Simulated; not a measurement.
**Electric field gradients in CaZn2H10O8**

The cell is a Materials Project structure (computed, not necessarily an observed phase), taken as it stands.

```
CELL_PARAMETERS angstrom
6.21546 0.00000 0.00000
0.00000 9.97550 0.00000
-1.96022 0.00000 6.64178
ATOMIC_POSITIONS crystal
Ca 0.00000 0.50000 0.50000
Ca 0.00000 0.00000 0.00000
Zn 0.46729 0.25120 0.81408
Zn 0.53271 0.75120 0.68592
Zn 0.53271 0.74880 0.18592
Zn 0.46729 0.24880 0.31408
H 0.57378 0.46160 0.24518
H 0.42622 0.96160 0.25482
H 0.42622 0.53840 0.75482
H 0.57378 0.03840 0.74518
H 0.33929 0.56774 0.97502
H 0.66071 0.06774 0.52498
H 0.66071 0.43226 0.02498
H 0.33929 0.93226 0.47502
H 0.81838 0.40325 0.82999
H 0.18162 0.90325 0.67001
H 0.18162 0.59675 0.17001
H 0.81838 0.09675 0.32999
H 0.17931 0.28515 0.97485
H 0.82069 0.78515 0.52515
H 0.82069 0.71485 0.02515
H 0.17931 0.21485 0.47485
H 0.91389 0.28050 0.73231
H 0.08611 0.78050 0.76769
H 0.08611 0.71950 0.26769
H 0.91389 0.21950 0.23231
O 0.28893 0.21103 0.01714
O 0.71107 0.71103 0.48286
O 0.71107 0.78897 0.98286
O 0.28893 0.28897 0.51714
O 0.37599 0.57441 0.12299
O 0.62401 0.07440 0.37701
O 0.62401 0.42560 0.87701
O 0.37599 0.92559 0.62299
O 0.68594 0.38944 0.30284
O 0.31406 0.88944 0.19716
O 0.31406 0.61056 0.69716
O 0.68594 0.11056 0.80284
O 0.96206 0.37121 0.77777
O 0.03794 0.87121 0.72223
O 0.03794 0.62879 0.22223
O 0.96206 0.12879 0.27777
```

Sites (sets of like atoms) are named by element and the number of their first atom in this list.

Method: Kohn–Sham DFT, r2SCAN, plane waves and PAW, scalar-relativistic, 500 eV cutoff, Γ-centred 4×2×3 k-points, Fermi–Dirac smearing 0.02 eV.

V_zz is the principal component of the electric field gradient with the largest magnitude, η = (V_xx − V_yy)/V_zz and C_Q = eQV_zz/h. Directions are in the Cartesian axes of the cell vectors above, for the atom listed; none is given where the gradient is under 0.02 or η is above 0.95.

```
site  first atom                                                                         first shell  V_zz (10²¹ V/m²)     η  direction of V_zz (x, y, z)
  Ca           1                                                                  6 O at 2.32–2.75 Å              6.47  0.46              -0.65 0.69 0.33
  Zn           3                                              4 O at 1.97–2.08 Å; also 1 O at 3.30 Å             -3.16  0.78              -0.38 0.91 0.17
  H7           7                                                   1 O at 1.00 Å; also 1 O at 1.70 Å              2.76  0.05             -0.57 0.74 -0.37
 H11          11                                                   1 O at 0.99 Å; also 1 O at 1.93 Å              3.47  0.03              -0.07 0.10 0.99
 H15          15                                                   1 O at 1.10 Å; also 1 O at 1.36 Å              0.76  0.32             0.83 -0.41 -0.39
 H19          19                                                   1 O at 0.99 Å; also 1 O at 1.84 Å              3.24  0.03             -0.62 0.74 -0.26
 H23          23                                                   1 O at 0.98 Å; also 1 O at 2.35 Å              3.94  0.06               0.19 0.93 0.32
 O27          27                             1 H at 0.99 Å, 2 Zn at 2.06–2.08 Å; also 1 Ca at 2.75 Å              8.07  0.73             -0.66 0.70 -0.25
 O31          31                              1 H at 0.99 Å, 1 Zn at 1.98 Å; also 2 H at 1.36–1.70 Å              9.54  0.43              -0.06 0.17 0.98
 O35          35                   1 H at 1.00 Å, 1 Zn at 1.97 Å; also 1 H at 1.93 Å, 1 Ca at 2.32 Å              8.73  0.86             -0.50 0.78 -0.38
 O39          39  2 H at 0.98–1.10 Å, angle 100°; also 1 H at 1.84 Å, 1 Ca at 2.38 Å, 1 Zn at 3.30 Å             12.25  0.75              -0.03 0.93 0.37
```

At H7, H11, H15, H19 and H23 V_zz points along its bond to O (within 10°) in each case. At O27 V_zz points along its shortest bond, to H (within 5°). At O31 V_zz points along the shorter of its two bonds, to H (within 6°).

The largest force is 0.6 eV/Å, so the atoms aren't at the calculated equilibrium and relaxing them would move these values. With these PAW files V_zz is typically within 2 to 3 % of all-electron values, but misses above 10 % occur on Zn. The lattice is static: at room temperature water may turn and average the couplings of its hydrogen.

The run behind this (42 atoms in its input) needed 3.7 min of wall time on one thread of Arm Neoverse V1. Launch command: `dft run input.yaml --threads 1 --pin off --max-ram 2560MiB --backend cpu --events-out ev --progress --plain --runs-dir out`. The host was shared, and the program was a development build.
